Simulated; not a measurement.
# ZnNi (Pm-3m): a series of runs

Aim: see how the results for ZnNi move with the level of theory and the settings. Levels: BLYP+D4, r2SCAN+D4. Tasks: electric field gradients, band structure.

Everything below comes from runs of the program. Logs are shortened: lines on timing, memory, paths and dates and some standing lists are left out, and cuts for length are marked.

## Step 1: The structure

The structure is cubic, space group Pm-3m (No. 221). The conventional cell has a = 2.908 Å, b = 2.908 Å, c = 2.908 Å, α = 90.00°, β = 90.00°, γ = 90.00°. Zn (site symmetry m-3m) is surrounded by 8 Ni at 2.52 Å. Ni (site symmetry m-3m) is surrounded by 8 Zn at 2.52 Å.

## Step 2: Electric field gradients, BLYP+D4, collinear spin, ferromagnetic start (volume scaled by 1.15)

File input.yaml:

```yaml
crystal:
  lattice: { a: 3.04699553, b: 3.04699553, c: 3.04699553, alpha: 90.0, beta: 90.0, gamma: 90.0 }
  space_group: 221
  setting: { hermann_mauguin: Pm-3m }
  reduce_to_primitive: true
  atoms:
    - { symbol: Zn, position: [0.5, 0.5, 0.5] }
    - { symbol: Ni, position: [0.0, 0.0, 0.0], spin: 1.0 }
kpoints:
  mp_grid: { grid: [9, 9, 9] }
scf:
  occupations: { method: fermi_dirac, width: 0.1 }
hamiltonian:
  xc: blyp
  dispersion: d4
  pseudopotentials: { kind: all_electron, datasets: crystal }
magnetization:
  spin_polarized: true
output:
  forces: true
  stress: true
  eigenvalues: true
  efg: {}
```

Potentials or basis: all-electron PAW datasets made for the crystal.

The run is started by

```bash
> dft run input.yaml --threads 2 --pin off --max-ram 5120MiB --backend cpu --events-out ev --progress --plain --runs-dir out
```

What it wrote:

```text
Warning: RAYON_NUM_THREADS=2 ignored (pool sized by the plan → 2); use --threads N
crystal.space_group: 221 is read as Pm-3m: the typed cell holds Zn1Ni1 (Zn 1b, Ni 1a). Least distances (Å): Zn–Zn 3.047, Zn–Ni 2.639, Ni–Ni 3.047
crystal.space_group generates its sites in this order, which a site index counts, at these fractional coordinates of the primitive cell where crystal.reduce_to_primitive is true, and else of the cell that is read (crystal.supercell repeats the list replica by replica, and crystal.defects acts on that): 0: Zn [0.500000, 0.500000, 0.500000]; 1: Ni [0.000000, 0.000000, 0.000000];
hamiltonian.pseudopotentials.datasets: crystal makes datasets for this crystal and solves the spheres of its atoms anew in each pass: cutoff 280.0 eV, the density's 1120.0 eV; for an error of 0.50 meV an atom under PBE, 1.0 meV for the cell; an energy difference from a run of another recipe may be off by several times the error for the cell, under r2SCAN by more, where some 0.1 meV an atom stays at smaller errors; Ni in spheres of 1.318 Å, 18 of its electrons in bands; Zn in spheres of 1.318 Å, 12 of its electrons in bands
Engine: dft, x86_64-unknown-linux-gnu
Pseudopotentials: kind: all_electron
Pseudopotential: Zn, paw, valence charge 12, recommended cutoff 280 eV (normal), crystal/all_electron/pbe/scalar/gaussian/Zn, Koelling and Harmon's equation, gaussian nucleus
Pseudopotential: Ni, paw, valence charge 18, recommended cutoff 280 eV (normal), crystal/all_electron/pbe/scalar/gaussian/Ni, Koelling and Harmon's equation, gaussian nucleus
Functional definition: BLYP
  parameter beta = 0.0042
  parameter a = 0.04918
  parameter b = 0.132
  parameter c = 0.2533
  parameter d = 0.349
  exchange = b88_x(beta = beta)
  correlation = lyp_c(a = a, b = b, c = c, d = d)
a search for the magnetic state begins, with frozen cores and fixed partial waves. It gives no result and prints no iterations
the search for the magnetic state of this step took 12 SCF iterations with frozen cores. It stayed in its first state, in which the spheres begin
Crystal: 2 atoms, lattice volume = 28.289 Å³
Basis set: ecut = 280 eV, 305 PW (Γ), exchange–correlation on 36×36×36 points (8 copies of the dense FFT grid, shifted against one another)
Bands: 20, of which v1, the nominal top of the filled ones, is band 15 counted from 1 (14 counted from 0)
Symmetry: 48 space group operations
Space group: Pm-3m (ITA 221), of the structure as read, at distance tolerance 3.0e-5 Å
Magnetic group: BNS 221.92 (UNI 1594), of the structure as read, at distance tolerance 3.0e-5 Å
k-points: 35 of 729
Non-local potential: Zn, projectors of the file, l = 0: 1, l = 1: 1, l = 2: 2
Non-local potential: Ni, projectors of the file, l = 0: 3, l = 1: 3, l = 2: 2
PAW form: soft (Blöchl's): semilocal exchange-correlation on the pseudo side does not see the compensation charge
PAW one-centre angular grid: Zn, 590 points (default); XC on its mesh's 1911 points in the sphere
PAW one-centre angular grid: Ni, 590 points (default); XC on its mesh's 1919 points in the sphere
Initial density: read from a saved state, or passed on in memory by an earlier SCF of this step, an earlier step, the calling program or the single point that the run made first
Starting moments: Σ|m| = 1 μB on 1 of 2 sites; this step starts from the density that it was given
Initial wavefunctions: pseudopotential atomic-orbital guess
Functional: x = b88, c = lyp
iter 1 solved again at ethr=1.82e-5 eV; its pass at ethr=1.00e-1 eV (dr2=5.46e-3 eV) is discarded
SCF iter   1: F=—  HF=-90275.578402 eV  |F-HF|=—  |Δ(HF+E_count)|=         —  Δρ=3.69e-3 (↑3.69e-3 ↓3.69e-3)  dr2=5.77e-3  dr2_m=2.45e-12  M=-0.000 μB ∫|m|=0.000 μB  β_m=0.30  ethr=1.82e-5  ⟨swp⟩=4.5  Hψ=9194  notcnv=0
preconditioner: auto → none  [metal: Δε(μ)=0.079 eV  Ē_g=11.368 eV  σ=0.100 eV  W_gap=0.19  n_scr=6 (ndim 8)  ℏωp=32.7 eV  f_vac=0.000  D(μ)=1.29/eV (n_scr^D=6)]
[... 13 lines left out ...]
SCF converged after 9 iterations
Magnetization: -0.0000 μB (15.0000 up, 15.0000 down)
Absolute magnetization: 0.0000 μB (∫|ρ↑−ρ↓|)
Spin contamination: 0.0533 ħ² per cell (⟨S²⟩ above its minimum at these occupations)
Per-site moments (μB) at R_I (Å): [(4.124396239077321e-8, 1.088494907856522), (-1.4609012567635197e-6, 1.088494907856522)]
Free energy (F): -90275.577484 eV
Harris-Foulkes:  -90275.577484 eV  (|F-HF|=5.57e-8)
Internal energy: -90275.536149 eV  (E = F + TS)
E sigma→0 (E₀):  -90275.556817 eV
Entropy (-TS):   -0.041335 eV (-20.668 meV/atom)
Past the cutoff: the bands carry plane waves up to 1.75 times it, of which those up to 1.5 times it add -0.000514 eV an atom, each by itself; the spheres take 0.000499 eV an atom off the energy for waves past 1.75 times it
By the cutoff:   a pressure is off by up to 0.011 GPa (1.2 times the spheres' own share and the shells' term, over an atom's volume, and 0.004 GPa: a bound that held against runs at twice the plane waves)
Past the cutoffs: a stress includes 0.0044 GPa for waves and charges beyond them, in addition to the slope of what the spheres take
In the spheres:  the bands' charges fall short by 8.9e-7 e at most (sound up to 1e-3)
Fermi energy:    14.261913 eV
--- Per-component energies (eV) ---
  E_band       = -248.346357
  E_kinetic    = 160.557140
  E_local      = -2649.401678  (includes V_loc(G=0)·N_el)
  E_nonlocal   = -1392.740918
  E_hartree    = 1402.409590
  E_xc         = -58.040991
  E_vxc        = -73.687959  (∫ρ·V_xc dr)
  E_paw        = -93291.915035  (= ΣΔE_a)
  E_vpaw       = -8609.117704  (= ΣTr[D̂ρ^β])
  E_ewald      = -3956.225837
  E_disp       = -1.392586  (pairwise vdW)
  E_smearing   = -0.041335  (= −TS)
  E_closure    = 9511.214166  (closes the sum)
  Σ components = -90275.577484   (vs F -90275.577484, Δ=0.00e0)
  The terms above E_closure are by the made datasets' own strengths, without shells solved beside the bands.
--- Forces (eV/Å), atoms counted from 1 ---
  atom   1  Zn     0.00000000     0.00000000    -0.00000000
  atom   2  Ni     0.00000000    -0.00000000    -0.00000000
  max |Σ_I F_I| component: 7.49e-30 eV/Å
--- Stress (GPa, compression-positive) ---
      -15.347877      -0.000000      -0.000000
       -0.000000     -15.347877       0.000000
       -0.000000       0.000000     -15.347877
  P = ⅓ Tr σ = -15.3479 GPa (-153.479 kbar)
--- PAW observables at the nuclei: V_zz in 10²¹ V/m², potentials from the cell's mean, atoms counted from 1 ---
  atom   1  Zn V_zz =    +0.000000   η = 0.0000   by run symmetry: forbidden
            electrostatic potential = -3947.728315 V   contact ρ = 166732.055521 e/Å³   contact ρ_s (e/Å³): all electrons +0.000001, valence +0.000001
  atom   2  Ni V_zz =    +0.000000   η = 0.0000   by run symmetry: forbidden
            electrostatic potential = -3572.720175 V   contact ρ = 130500.958230 e/Å³   contact ρ_s (e/Å³): all electrons -0.000003, valence -0.000010
--- Band table (eV; the first three rows and the last of 70) ---
  k-point 0 ↑: bands = ["-88.1602", "-48.6672", "-48.6672", "-48.6672", "5.3732", "6.9997", "6.9997", "7.5187", "7.5187", "7.5187", "12.5025", "12.5025", "13.4747", "13.4747", "13.4747", "20.7728", "20.7728", "20.7728"]
  k-point 1 ↑: bands = ["-88.1601", "-48.6684", "-48.6671", "-48.6671", "5.5807", "7.0153", "7.0396", "7.5022", "7.5022", "7.5247", "12.5004", "12.5117", "13.3962", "13.3962", "13.4699", "19.1499", "21.0951", "21.0951"]
  k-point 2 ↑: bands = ["-88.1599", "-48.6717", "-48.6669", "-48.6669", "6.1723", "7.0552", "7.1700", "7.4609", "7.4609", "7.5399", "12.4551", "12.4949", "13.2124", "13.2124", "13.4577", "16.6588", "22.0062", "22.0062"]
  k-point 34 ↓: bands = ["-88.1585", "-48.6759", "-48.6759", "-48.6759", "7.0746", "7.0932", "7.0932", "7.7161", "7.7161", "11.5863", "11.7967", "11.7967", "13.7143", "13.7143", "16.8393", "18.0205", "18.6331", "18.6331"]
```

Wall time 28 s (2 threads of AMD EPYC, shared host); peak memory 0.78 GiB.

Results:

```yaml
Free_energy: -90275.5775 eV
Pressure: -15.3 GPa
Band_gap_on_the_k_mesh: none (metal or under the smearing width)
Net_moment: 0.00 μB per cell
Absolute_moment: 0.00 μB per cell
```

Levels at points of the mesh, in eV from the Fermi level:
Spin up:
```tsv
k point	band 12	band 13	band 14	band 15	band 16	band 17	band 18
(0.00, 0.00, 0.00)	-1.76	-0.79	-0.79	-0.79	6.51	6.51	6.51
```
Spin down:
```tsv
k point	band 12	band 13	band 14	band 15	band 16	band 17	band 18
(0.00, 0.00, 0.00)	-1.76	-0.79	-0.79	-0.79	6.51	6.51	6.51
```

Caveat: pairwise dispersion overbinds metals, which lowers pressure and volume; the starting moments weren't kept.

## Step 3: Band structure, r2SCAN+D4, collinear spin, ferromagnetic start, moments held on the sites

File input.yaml:

```yaml
crystal:
  lattice:
    - [2.9083, 0.0, 0.0]
    - [0.0, 2.9083, 0.0]
    - [0.0, 0.0, 2.9083]
  atoms:
    - { symbol: Zn, position: [0.5, 0.5, 0.5] }
    - { symbol: Ni, position: [0.0, 0.0, 0.0], spin: 1.0 }
kpoints:
  mp_grid: { grid: [9, 9, 9] }
  band_path:
    path:
      - [0.0, 0.0, 0.0]
      - [0.0, 0.5, 0.0]
      - [0.5, 0.5, 0.0]
      - [0.0, 0.0, 0.0]
      - [0.5, 0.5, 0.5]
      - [0.0, 0.5, 0.0]
    npoints: 8
scf:
  occupations: { method: gaussian, width: 0.05 }
hamiltonian:
  xc: r2scan
  dispersion: d4
  pseudopotentials: { kind: all_electron, lapw: { basis_error: 0.001 } }
magnetization:
  spin_polarized: true
  spin_locking: { lock_spins: true }
output:
  forces: true
  stress: true
  eigenvalues: true
```

Potentials or basis: all-electron LAPW, scalar-relativistic.

The run is started by

```bash
> dft run input.yaml --threads 2 --pin off --max-ram 5120MiB --backend cpu --events-out ev --progress --plain --runs-dir out
```

Wall time 30 s (2 threads of Intel Xeon 6975P-C (Granite Rapids), shared host); peak memory 0.57 GiB.

It converged, with:

```yaml
Free_energy: -90271.4108 eV
Band_gap_along_the_path: none (metal or under the smearing width)
Net_moment: 0.76 μB per cell
Absolute_moment: 1.24 μB per cell
Site_moments: Zn -0.08; Ni +0.99 μB
```

Levels at the corners of the path, in eV from the Fermi level:
Spin up:
```
point  band 17  band 18  band 19  band 20  band 21  band 22
    Γ    -2.91    -2.91    -2.91     7.13     7.13     7.13
    X    -3.57    -3.57    -3.02    -2.39    13.13    13.13
    M    -3.06    -3.06    -1.66    -1.66     2.59     2.87
    Γ    -2.91    -2.91    -2.91     7.13     7.13     7.13
    R    -3.16    -3.16     5.02     5.02     5.02     5.03
    X    -3.57    -3.57    -3.02    -2.39    13.13    13.13
```
Spin down:
| point | band 15 | band 16 | band 17 | band 18 | band 19 | band 20 | band 21 | band 22 | band 23 | band 24 |
| --- | --- | --- | --- | --- | --- | --- | --- | --- | --- | --- |
| Γ | -1.14 | -1.14 | -0.48 | -0.48 | -0.48 | 7.43 | 7.43 | 7.43 | 12.75 | 12.75 |
| X | -5.00 | -1.28 | -1.28 | -1.18 | -0.55 | 1.11 | 13.41 | 13.41 | 14.24 | 14.37 |
| M | -1.68 | -1.68 | -1.01 | -0.76 | -0.76 | 0.77 | 3.68 | 4.26 | 15.53 | 17.00 |
| Γ | -1.14 | -1.14 | -0.48 | -0.48 | -0.48 | 7.43 | 7.43 | 7.43 | 12.75 | 12.75 |
| R | -3.01 | -3.01 | 0.80 | 0.80 | 4.99 | 5.28 | 5.28 | 5.28 | 6.03 | 6.03 |
| X | -5.00 | -1.28 | -1.28 | -1.18 | -0.55 | 1.11 | 13.41 | 13.41 | 14.24 | 14.37 |

Caveat: the SCF stop doesn't bound the stress; each atom's moment is held at its typed value, so this isn't a free magnetic state; pairwise dispersion overbinds metals, which lowers pressure and volume.
